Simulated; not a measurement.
**Y$_{3}$Sn: energy from the work of forces and stress**

```
Y Sn
1.0
     0.00000    3.84606    3.84606
     3.84606    0.00000    3.84606
     3.84606    3.84606    0.00000
Y Sn
3 1
Direct
  0.00000 0.00000 0.00000
  0.25000 0.25000 0.25000
  0.75000 0.75000 0.75000
  0.50000 0.50000 0.50000
```

These are results of an electronic-structure code, DFT PBE, scalar-relativistic, plane waves, PAW, not measurements.

Settings: cutoff 420 eV, Γ-centred mesh 10×10×10 on the computed 4-atom cell, Gaussian smearing of 0.10 eV; no spin polarisation.

At the start the stress (GPa, compression positive, xx yy zz yz xz xy) is -0.30 -0.30 -0.30 0.00 0.00 0.00 and all forces are under 0.005 eV/Å. Each variant moves atoms by u and then strains the cell by ε, so an atom ends at (r + u)(1 + ε); shears are tensor components, each standing twice in ε. The starting volume is 113.78 Å³.

Variant 1: strain (xx yy zz yz xz xy, %) -3.66 -3.66 -3.66 0.00 0.00 0.00. There the stress is 6.61 6.61 6.61 0.00 0.00 0.00 GPa.

Variant 2: strain (xx yy zz yz xz xy, %) 2.36 2.36 2.36 0.00 0.00 0.00. There the stress is -3.23 -3.23 -3.23 0.00 0.00 0.00 GPa.

Variant 3: strain (xx yy zz yz xz xy, %) -0.01 -1.29 -0.01 4.00 0.68 -4.00, moves (Å) Y1 (-0.017, 0.000, -0.017); Y2 (-0.050, -0.104, 0.078); Y3 (0.078, 0.104, -0.050); Sn4 (-0.011, 0.000, -0.011). There the stress is 2.07 1.43 2.07 -3.68 -2.06 3.68 GPa and the forces (eV/Å) are Y1 (0.10, 0.00, 0.10); Y2 (0.32, 0.66, -0.49); Y3 (-0.49, -0.66, 0.32); Sn4 (0.07, 0.00, 0.07).

Variant 4: strain (xx yy zz yz xz xy, %) -0.62 -9.62 -0.62 0.00 0.00 0.00. There the stress is 7.18 6.53 7.18 0.00 0.00 0.00 GPa.

**Question.** Estimate each change of free energy from forces and stresses by the trapezoid rule along the path (r + tu)(1 + tε), t from 0 to 1, and compare with the computed change.

**Answer.** The derivative of the energy along the path is −F·u(1 + tε) for the atoms and −V σ(1 + tε)⁻¹ : ε for the cell, with F, σ and V taken at t (σ positive in compression; 1 eV/Å³ = 160.2 GPa). Averaging t = 0 and t = 1 gives, in meV per atom:
```csv
variant,work on atoms,work on cell,sum,computed
1,0.0,56.9,56.9,53.3
2,0.0,23.2,23.2,23.6
3,29.5,58.0,87.5,75.1
4,0.0,59.3,59.3,47.9
```

The rule is exact for a quadratic energy surface and overshoots a term ct³ by c/2, so the difference between the last two columns measures the net anharmonic part along the path (terms of opposite sign can cancel, and the finite basis adds a little): 2 to 24 % here. The largest difference belongs to a path far outside the harmonic range.

Run times: 5 timed runs behind this (PBE single point; inputs of 4 atoms) needed 6.9 to 54 s of wall time each (median 10 s), on one thread (processor not recorded). The program was a development build.
